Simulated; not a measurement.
# CoO (P3m1): notebook, part 3 of 3

## 5. Relaxation of cell and atoms, PBEsol, collinear spin, ferromagnetic start, target pressure 10 GPa, at which the enthalpy is minimised

File input.yaml:

```yaml
crystal:
  lattice:
    - [3.1976457435, 0.0, 0.0]
    - [-1.5988228718, 2.7692424462, 0.0]
    - [0.0, 0.0, 5.22870971]
  atoms:
    - { symbol: Co, position: [0.3333333333, 0.6666666667, 0.50336241], spin: 2.0 }
    - { symbol: Co, position: [0.0, 0.0, 0.00347414], spin: 2.0 }
    - { symbol: O, position: [0.3333333333, 0.6666666667, 0.8715556] }
    - { symbol: O, position: [0.0, 0.0, 0.37160885] }
hamiltonian:
  xc: pbesol
  pseudopotentials: { kind: paw }
magnetization:
  spin_polarized: true
kpoints:
  mp_grid: { grid: [10, 10, 5] }
scf:
  occupations: { method: fermi_dirac, width: 0.05 }
output:
  forces: true
  stress: true
  eigenvalues: true
relax:
  f_tol: 0.01
  max_steps: 40
  cell: { stress_tol: 0.05, p_target: 10.0 }
```

Potentials or basis: built-in PAW.

Command:

```
dft run input.yaml --threads 2 --pin off --max-ram 5632MiB --backend cpu --events-out ev --progress --plain --runs-dir out
```

The log of the run:

```text
Warning: RAYON_NUM_THREADS=2 ignored (pool sized by the plan → 2); use --threads N
Engine: dft, x86_64-unknown-linux-gnu
Pseudopotentials: kind: paw
Pseudopotential: Co, paw, valence charge 17, recommended cutoff 420 eV (normal), Co.paw
Pseudopotential: O, paw, valence charge 6, recommended cutoff 420 eV (normal), O.paw
Functional definition: PBEsol
  exchange = pbesol_x
  correlation = pbesol_c
Crystal: 4 atoms, lattice volume = 46.301 Å³
Basis set: ecut = 420 eV, 917 PW (Γ), exchange–correlation on 48×48×72 points (8 copies of the dense FFT grid, shifted against one another)
Bands: 30, of which v1, the nominal top of the filled ones, is band 23 counted from 1 (22 counted from 0)
Symmetry: 6 space group operations
Space group: P3m1 (ITA 156), of the structure as read, at distance tolerance 3.6e-5 Å
Magnetic group: BNS 156.49 (UNI 1279), of the structure as read, at distance tolerance 3.6e-5 Å
k-points: 58 of 500 (time reversal used)
Non-local potential: Co, projectors of the file, l = 0: 3, l = 1: 2, l = 2: 3, l = 3: 1
Non-local potential: O, projectors of the file, l = 0: 2, l = 1: 2, l = 2: 1
PAW form: soft (Blöchl's): semilocal exchange-correlation on the pseudo side does not see the compensation charge
PAW frozen core: Co, regenerated for the run's functional, and the local potential with it (the file was generated under x = pbe(κ = 0.804, μ = 0.2195149727645171), c = pbe(β = 0.06672455060314922))
PAW frozen core: O, regenerated for the run's functional, and the local potential with it (the file was generated under x = pbe(κ = 0.804, μ = 0.2195149727645171), c = pbe(β = 0.06672455060314922))
PAW one-centre angular grid: Co, 590 points (default); XC on 64 Gauss nodes
PAW one-centre angular grid: O, 110 points (default); XC on 64 Gauss nodes
Initial density: superposition of atomic densities (chi_scale 0.1, normalization cell, long waves kept (reshape's long-wave potential 0.00 eV rms))
Starting moments: Σ|m| = 4 μB on 2 of 4 sites
Initial wavefunctions: pseudopotential atomic-orbital guess
Functional: x = pbesol(κ = 0.804, μ = 0.12345679012345678), c = pbesol(β = 0.046)
SCF iter   1: F=—  HF=-11302.902916 eV  |F-HF|=—  |Δ(HF+E_count)|=         —  Δρ=1.03e-1 (↑1.03e-1 ↓7.95e-2)  dr2=1.03e1  dr2_m=4.94e-1  M=4.513 μB ∫|m|=4.513 μB  β_m=0.30  ethr=3.10e-3  ⟨swp⟩=5.7  Hψ=12653  notcnv=0
Mixer restart at iter 1: flushing history
[... 516 lines left out ...]
Harris-Foulkes:  -11305.277103 eV  (|F-HF|=1.46e-11)
Internal energy: -11305.252896 eV  (E = F + TS)
E sigma→0 (E₀):  -11305.265000 eV
Entropy (-TS):   -0.024207 eV (-6.052 meV/atom)
Fermi energy:    14.689900 eV
--- Per-component energies (eV) ---
  E_band       = -578.859031
  E_kinetic    = 1249.979754
  E_local      = -6882.398573  (includes V_loc(G=0)·N_el)
  E_nonlocal   = 1015.690252
  E_hartree    = 2836.053280
  E_xc         = -458.437772
  E_vxc        = -592.506568  (∫ρ·V_xc dr)
  E_paw        = -3268.844992  (= ΣΔE_a)
  E_vpaw       = -1041.735655  (= ΣTr[D̂ρ^β])
  E_aug_tail   = 0.004825  (compensation charges beyond the density's cutoff)
  E_ewald      = -5797.747083
  E_core_change = 0.447414  (= ΣΔE_core)
  E_smearing   = -0.024207  (= −TS)
  E_closure    = -0.000000  (closes the sum)
  Σ components = -11305.277103   (vs F -11305.277103, Δ=0.00e0)
--- Forces (eV/Å), atoms counted from 1 ---
  atom   1  Co     0.00000000     0.00000000     0.00054310
  atom   2  Co     0.00000000    -0.00000000     0.00032337
  atom   3  O      0.00000000     0.00000000    -0.00051311
  atom   4  O     -0.00000000    -0.00000000    -0.00033858
  max |Σ_I F_I| component: 1.48e-5 eV/Å
--- Stress (GPa, compression-positive) ---
       10.001827       0.000000      -0.000000
        0.000000      10.001827       0.000000
       -0.000000       0.000000      10.002214
  P = ⅓ Tr σ = 10.0020 GPa (100.020 kbar)
--- Band table (eV; the first three rows and the last of 116) ---
  k-point 0 ↑: bands = ["-81.5664", "-79.2984", "-45.0612", "-44.8567", "-44.8567", "-42.8152", "-42.6589", "-42.6589", "-6.1052", "-5.3622", "5.9525", "7.5072", "9.9796", "9.9796", "11.0049", "11.0049", "11.7655", "12.4903", "12.4903", "13.2863", "13.8485", "13.8485", "14.5365", "14.5365", "16.3604", "16.3604", "17.6529", "21.3576", "23.9129", "28.2816"]
  k-point 1 ↑: bands = ["-81.5664", "-79.2984", "-45.0611", "-44.8567", "-44.8567", "-42.8152", "-42.6589", "-42.6589", "-6.0440", "-5.4349", "6.0947", "7.3578", "10.0035", "10.0035", "10.9656", "10.9656", "11.8080", "12.4788", "12.4788", "13.2495", "13.8180", "13.8180", "14.6721", "14.6721", "16.2791", "16.2791", "17.8763", "20.7204", "24.5497", "27.7988"]
  k-point 2 ↑: bands = ["-81.5664", "-79.2984", "-45.0611", "-44.8567", "-44.8567", "-42.8153", "-42.6589", "-42.6589", "-5.8905", "-5.6070", "6.4562", "6.9835", "10.0449", "10.0449", "10.8971", "10.8971", "11.8907", "12.4623", "12.4623", "13.1704", "13.7819", "13.7819", "14.9029", "14.9029", "16.1181", "16.1181", "18.5074", "19.6380", "25.6811", "26.8163"]
  k-point 57 ↓: bands = ["-81.5466", "-79.2771", "-45.0383", "-44.9679", "-44.9406", "-42.7893", "-42.7816", "-42.7513", "-4.3468", "-4.1437", "7.4672", "7.7007", "7.9482", "8.1789", "9.1314", "9.1929", "11.6740", "12.2793", "12.9616", "13.3869", "14.1056", "14.1713", "14.2248", "15.4885", "15.9227", "16.4346", "22.3272", "22.8910", "24.6222", "24.9148"]
--- Relaxed structure (20 steps of the walk, 17 accepted, 3 SCFs on fresh bases) ---
  F+E_penalty+E_count = -11305.27710294 eV   max|allowed force component| = 5.394e-4 eV/Å   (the final SCF, on the basis selected at the relaxed cell)
  cell:  # Å, volume = 35.6664 Å³
    - [2.6293857559358726, 2.373749853154297e-11, 2.2747925172215556e-18]
    - [-1.3146928779884937, 2.2771148609775467, -4.549585034585248e-18]
    - [3.719683378729535e-18, -6.442680600163079e-18, 5.956890540215208]
  atoms:
    - { symbol: Co, position: [0.3333333333333334, 0.6666666666666667, 0.5353554195680853] }
    - { symbol: Co, position: [4.0224663553368054e-29, -2.5826259850255838e-17, 0.035356477510783635] }
    - { symbol: O, position: [0.3333333333333334, 0.6666666666666667, 0.839645138107559] }
    - { symbol: O, position: [-4.0332739203335815e-29, -2.968988663995882e-17, 0.33964396481357223] }
```

It took 15 min on 2 threads of Intel Xeon at 2.50GHz (Skylake/Cascade Lake), shared host; peak memory 0.72 GiB.

Results:

- Free energy: -11305.2771 eV
- Relaxed volume: 8.92 Å³/atom
- Relaxed cell: a = 2.629 Å, b = 2.629 Å, c = 5.957 Å, α = 90.00°, β = 90.00°, γ = 120.00°
- Space group after relaxing (to 0.05 Å): P6_3mc (No. 186)
- Energy change on relaxing (the enthalpy is what falls): -67.9 meV/atom
- Ionic steps: 20
- Pressure after relaxing: 10.0 GPa
- Band gap on the k mesh: none (metal or under the smearing width)
- Net moment: 0.00 μB per cell
- Absolute moment: 4.11 μB per cell
- Site moments: Co -1.76, +1.76; O +0.10, -0.10 μB

The path:
| step | energy change (eV) | largest force (eV/Å) | volume (Å³) |
| --- | --- | --- | --- |
| 1 | 0.0000 | 0.1014 | 46.30 |
| 2 | -0.1371 | 0.0597 | 43.29 |
| 3 | -0.0458 | 0.0577 | 39.25 |
| 4 | -0.0826 | 0.1058 | 39.80 |
| 5 | -0.0843 | 0.1142 | 39.77 |
| 6 | -0.1108 | 0.1140 | 39.41 |
| 7 | -0.1879 | 0.7195 | 38.21 |
| 8 | -0.2198 | 0.8439 | 36.05 |
| 9 | -0.2464 | 0.2252 | 35.91 |
| 10 | -0.2451 | 0.0097 | 35.83 |
| 11 | -0.2391 | 0.0592 | 35.72 |
| 12 | -0.2395 | 0.0081 | 35.72 |
| 13 | -0.2377 | 0.0020 | 35.69 |
| 14 | -0.2687 | 0.0306 | 35.69 |
| 15 | -0.2709 | 0.0058 | 35.65 |
| 16 | -0.2724 | 0.0018 | 35.68 |
| 17 | -0.2721 | 0.0003 | 35.67 |
| 18 | -0.2720 | 0.0004 | 35.67 |
| 19 | -0.2716 | 0.0006 | 35.67 |
| 20 | -0.2716 | 0.0005 | 35.67 |

Final structure:
```cif
data_structure
_symmetry_space_group_name_H-M 'P 1'
_symmetry_Int_Tables_number 1
_cell_length_a 2.6294
_cell_length_b 2.6294
_cell_length_c 5.9569
_cell_angle_alpha 90.000
_cell_angle_beta 90.000
_cell_angle_gamma 120.000
_cell_volume 35.67
loop_
_atom_site_label
_atom_site_type_symbol
_atom_site_fract_x
_atom_site_fract_y
_atom_site_fract_z
_atom_site_occupancy
Co1 Co 0.33333 0.66667 0.53536 1
Co2 Co 0.00000 0.00000 0.03536 1
O1 O 0.33333 0.66667 0.83965 1
O2 O 0.00000 0.00000 0.33964 1
```

Caveat: the volume moved by over 15 %; the plane-wave basis is chosen anew once the cell has moved, so the energies of steps on either side of that aren't comparable; the pressure holds a Pulay correction of +0.9 GPa for the finite cutoff; semilocal functionals often make such compounds metallic where correlation or magnetic order opens a gap, which also shifts bond lengths; the PAW data sets come from PBE, with cores solved anew for the run's functional, which leaves a small shift of forces and pressure; the starting moments weren't kept. With open d or f shells a metallic result of PBEsol can be an artefact of self-interaction; +U or a hybrid may open a gap.

## 6. Summary

| cell | target pressure (GPa) | gap on the mesh (eV) | pressure (GPa) | moment (μB) |
| --- | --- | --- | --- | --- |
| relaxed | 0 | none | 0.0 | 0.00 |
| relaxed to 2 GPa | 2 | none | 2.0 | 0.00 |
| relaxed to 5 GPa | 5 | none | 5.0 | 0.00 |
| relaxed to 10 GPa | 10 | none | 10.0 | 0.00 |

Alike in all rows: task relaxation of cell and atoms; level PBEsol; potentials or basis built-in PAW; spin collinear, ferromagnetic start; k mesh 10 × 10 × 5; cutoff (eV) 420; smearing fermi-dirac 0.05 eV.

Caveats: the plane-wave basis is chosen anew once the cell has moved, so the energies of steps on either side of that aren't comparable; semilocal functionals often make such compounds metallic where correlation or magnetic order opens a gap, which also shifts bond lengths; the PAW data sets come from PBE, with cores solved anew for the run's functional, which leaves a small shift of forces and pressure; the starting moments weren't kept; the volume moved by over 15 % (some runs).

Total energies depend on the potentials used, so only differences within one code and one set of settings carry meaning.
